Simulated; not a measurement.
## TlI: the effect of functional

The system is TlI.

```
Tl I
1.0
     4.16982    0.00000    0.00000
     0.00000    4.16982    0.00000
     0.00000    0.00000    4.16982
Tl I
1 1
Direct
  0.00000 0.00000 0.00000
  0.50000 0.50000 0.50000
```

The cell isn't the ideal one: volume scaled by 0.98.

Alike in all runs:

- Program: an electronic-structure code
- Task: single point
- Potentials or basis: all-electron LAPW, scalar-relativistic
- Cutoff: 130 eV (chosen from the basis error)
- Basis error allowed: 0.001 eV/atom
- k mesh: 6 × 6 × 6
- Occupations: fermi-dirac, width 0.05 eV
- Spin: no spin polarisation

| functional | gap on the mesh (eV) | pressure (GPa) |
| --- | --- | --- |
| LDA | 1.40 | -1.8 |
| PBEsol | 1.45 | -0.5 |
| r2SCAN | ? | ? |

Problem. What does the run with functional r2SCAN give?

Solution. gap on the mesh 1.89 eV; pressure 1.2 GPa.

Caveats: spin-orbit coupling is left out, which as a rule narrows the gap of such compounds by several tenths of an eV.

A k mesh can miss the band edges.

Runs at the PBE level aren't shown here.

Wall times with 2 atoms in the input: PBEsol single point, 4 s; LDA single point, 4.2 s; r2SCAN single point, 6.2 s. They ran on one thread of Intel Xeon Platinum 8488C (Sapphire Rapids). This isn't a like-for-like benchmark. The hosts were shared, so the times are rough. The program was a development build.
